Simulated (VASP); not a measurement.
TlF: single point with LDA

TlF:

```xyz
2
Lattice="0.0000 2.7045 2.7045 2.7045 0.0000 2.7045 2.7045 2.7045 0.0000" Properties=species:S:1:pos:R:3 pbc="T T T"
Tl    0.0000    0.0000    0.0000
F     2.7045    2.7045    2.7045
```

The cell comes from a database or a generator and needn't be the stable form of this composition.

```json
{
  "Program": "VASP 6.6.1",
  "Task": "single point",
  "Functional": "LDA",
  "Potentials or basis": "VASP PAW LDA potentials, release 64 (Tl_d, F)",
  "Cutoff": "520 eV",
  "k mesh": "8 × 8 × 8",
  "Occupations": "gaussian, width 0.02 eV",
  "Spin": "no spin polarisation"
}
```

```yaml
Pressure: -0.1 GPa
Band_gap_on_the_k_mesh: 1.54 eV, direct
```

Levels at points of the mesh, in eV from the valence-band top:
```tsv
k point	band 7	band 8	band 9	band 10	band 11	band 12	band 13	band 14
(0.00, 0.00, 0.00)	-5.37	-3.13	-3.13	-3.13	10.29	10.29	10.29	11.91
(0.50, 0.00, 0.00)	-5.71	-2.77	-2.77	0.00	1.54	7.45	7.45	11.65
(0.50, 0.50, 0.00)	-4.41	-3.53	-3.53	-2.58	3.73	7.16	7.16	8.74
```

Wall time 14 s on 1 thread of Intel(R) Xeon(R) Platinum 8488C (Sapphire Rapids), with other jobs on the host, peak memory 0.14 GiB.

Caveat: spin-orbit coupling is left out, which as a rule narrows the gap of such compounds by several tenths of an eV. A k mesh can miss the band edges.
